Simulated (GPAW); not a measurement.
Crystal: MgAl2Ge2.

```
CELL_PARAMETERS angstrom
4.09356 0.00000 0.00000
-2.04678 3.54512 0.00000
0.00000 0.00000 6.75412
ATOMIC_POSITIONS crystal
Ge 0.33333 0.66667 0.24305
Ge 0.66667 0.33333 0.75695
Al 0.33333 0.66667 0.63241
Al 0.66667 0.33333 0.36759
Mg 0.00000 0.00000 0.00000
```

The cell comes from a database or a generator and needn't be the stable form of this composition.

| Property | Result |
| --- | --- |
| Program | GPAW 26.7.0 |
| Task | relaxation of cell and atoms |
| Functional | PBEsol |
| Potentials or basis | PAW data sets generated in the run's folder for this functional |
| Cutoff | 800 eV |
| Basis | pw |
| k mesh | 5 × 5 × 3 |
| Occupations | fermi-dirac, width 0.05 eV |
| Spin | no spin polarisation |

At the start: pressure 0.9 GPa; volume 19.60 Å³/atom.

Where does the relaxation end?

Over 6 steps the energy falls by 2.5 meV/atom and the volume is 19.78 Å³/atom (+0.9 %); space group P-3m1 (No. 164, to 0.05 Å).

The path:
| step | energy change (eV) | largest force (eV/Å) | pressure (GPa) | volume (Å³) |
| --- | --- | --- | --- | --- |
| 1 | 0.0000 | 0.2563 | 0.88 | 98.02 |
| 2 | -0.0023 | 0.2286 | 0.78 | 98.11 |
| 3 | -0.0118 | 0.0533 | -0.04 | 98.87 |
| 4 | -0.0119 | 0.0496 | -0.07 | 98.89 |
| 5 | -0.0123 | 0.0236 | -0.14 | 98.93 |
| 6 | -0.0124 | 0.0080 | -0.12 | 98.90 |

Final structure:
```yaml
crystal:
  lattice:
    - [4.11008, 0.00000, 0.00000]
    - [-2.05504, 3.55943, 0.00000]
    - [0.00000, 0.00000, 6.76029]
  atoms:
    - { symbol: Ge, position: [0.33333, 0.66667, 0.23730] }
    - { symbol: Ge, position: [0.66667, 0.33333, 0.76270] }
    - { symbol: Al, position: [0.33333, 0.66667, 0.63026] }
    - { symbol: Al, position: [0.66667, 0.33333, 0.36974] }
    - { symbol: Mg, position: [0.00000, 0.00000, 0.00000] }
```

Caveat: the real-space grid changes only in steps as the cell moves.

The PBEsol cell relaxation behind this (5 atoms in its input) took 2.2 min of wall time on one thread of Arm Neoverse V2. The host was shared with other jobs.
